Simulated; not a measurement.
**Sensitivity of the gradients in VGaTe2O8 to the input**

Cell: a measured structure from the Crystallography Open Database (COD), atoms as given.

Space group P2_1/c (No. 14); a = 7.9198, b = 4.9169, c = 17.7590 Å, β = 112.61°.

```csv
site,Wyckoff,site symmetry,x,y,z
V,4e,1,0.7253,0.7198,0.0716
Ga,4e,1,0.0152,0.2438,0.1755
Te9,4e,1,0.3338,0.7614,0.2793
Te13,4e,1,0.2064,0.6608,0.0691
O17,4e,1,0.2424,0.0681,0.2143
O21,4e,1,0.0323,0.4154,0.0770
O25,4e,1,0.7735,0.4309,0.1391
O29,4e,1,0.8958,0.0717,0.2494
O33,4e,1,0.9035,0.9385,0.0980
O37,4e,1,0.3691,0.6012,0.1788
O41,4e,1,0.3354,0.3980,0.0331
O45,4e,1,0.5554,0.8767,0.0811
```

One atom of each set is listed.

Reference run. Method: Kohn–Sham DFT, PBE, plane waves and PAW, scalar-relativistic, 420 eV cutoff, Γ-centred 3×4×2 k-points, Fermi–Dirac smearing 0.02 eV.

(1) The input is changed as follows: `basis.ecutwfc`: not typed → 44.1 Ry; `magnetization`: not typed → {spin_polarized: true}; `hamiltonian.hubbard`: not typed → {sites: [{species: V, l: d, u_eff: 5.0}], double_counting: fll}. What happens to V_zz (10²¹ V/m²) and η?

Answers

(1) 

```tsv
site	V_zz reference	η reference	V_zz changed	η changed
V	3.01	0.60	3.73	0.57
Ga	-4.89	0.31	-4.90	0.33
Te9	-50.4	0.37	-50.5	0.37
Te13	-48.2	0.02	-48.3	0.02
O17	12.53	0.39	12.56	0.39
O21	10.44	0.68	10.44	0.68
O25	-5.31	0.57	-5.94	0.54
O29	-10.61	0.81	-10.58	0.81
O33	3.42	0.94	3.87	0.72
O37	10.73	0.74	10.76	0.74
O41	10.00	0.29	10.00	0.32
O45	-1.77	0.53	-1.70	0.23
```

The largest change of V_zz is on V, from 3.01 to 3.73. In per cent, |V_zz| changes by +24 on V, 0 on Ga, 0 on Te, -4 to +13 on O (all sites that start above 0.5). Where |V_zz| stays above 0.1 and the axes keep their order, η moves most on O33, from 0.94 to 0.72. On O45 V_xx and V_yy change places (or their axes turn by over 50°), so the two values of η hide a larger change. SCF iterations: 11 and 17. New warnings: no starting moments, slots ram shed.

On the reference run: The calculated pressure of 6 GPa (PBE) comes partly from the unrelaxed atoms: it is 2.4 GPa once they are relaxed in the same cell. The largest force is 1.2 eV/Å, so the atoms aren't at the calculated equilibrium and relaxing them would move these values. Without spin–orbit coupling the gradients at and beside Te can be off by some per cent, at some sites by more.

Cost: 3 timed runs behind this (inputs of 48 atoms) took 1.7 to 7.2 min of wall time each, on 4 threads of Arm Neoverse V1. Launch command: `dft run input.yaml --threads 4 --pin off --max-ram 8192MiB --backend cpu --events-out ev --progress --plain --runs-dir out`. The hosts were shared, so the times are rough. The program was a development build.
